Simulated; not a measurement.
LuPt3: stiffness from a series of strains

```xyz
4
Lattice="4.0270 0.0000 0.0000 0.0000 4.0270 0.0000 0.0000 0.0000 4.0270" Properties=species:S:1:pos:R:3 pbc="T T T"
Lu    0.0000    0.0000    0.0000
Pt    0.0000    2.0135    2.0135
Pt    2.0135    0.0000    2.0135
Pt    2.0135    2.0135    0.0000
```

Atom numbers follow the list: Lu1, Pt2, Pt3, Pt4.

The geometry is COD entry 1523563, unchecked; take it as a test cell.

Spin polarisation is left out, and whether a magnetic state lies lower isn't shown here.

No spin–orbit coupling, which matters for the heavy atoms here.

Computed with an electronic-structure code, DFT, LDA, all-electron LAPW, scalar-relativistic.

Settings: a Γ-centred 8×8×8 k mesh, Fermi–Dirac smearing of 0.03 eV, basis error target 1 meV/atom, no spin polarisation.

The strain is applied along the Cartesian axes of the cell as listed (γ is the engineering shear, twice εxy = εyz = εzx). Fractional coordinates are held (clamped ions).

σ is the change of stress from the unstrained cell, whose pressure is -5.43 GPa (positive in compression); in σ tension is positive, so slopes are stress–strain coefficients at that pressure. In a metal the k mesh adds noise.

Only quantities that a quadratic follows smoothly over the whole series are listed; rougher ones are left out.

```tsv
γ	σxy (GPa)
-0.0200	-2.08
0.0000	0.00
0.0100	1.03
0.0200	2.09
```

Q: Fit the series and read off the stiffness at zero strain.

A: Least-squares fits y = p0 + p1 x + p2 x² to the rows give σxy (GPa): p1 = 104, p2 = 25. So C44 (clamped ions) = 104 GPa.

Q: One run, at γ = -0.0100, is withheld. Predict its row.

A: The fits give -1.04; the run gave -1.03.

Timing: 5 timed runs behind this (inputs of 4 atoms) took 2.3 to 4.1 min of wall time each (median 2.4 min), on one thread of Arm Neoverse V1 or Intel Xeon Platinum 8488C (Sapphire Rapids). Launch command: `dft run input.yaml --threads 1 --pin off --max-ram 4096MiB --backend cpu --events-out ev --progress --plain --runs-dir out`. The hosts were shared, so the times are rough. The program was a development build.
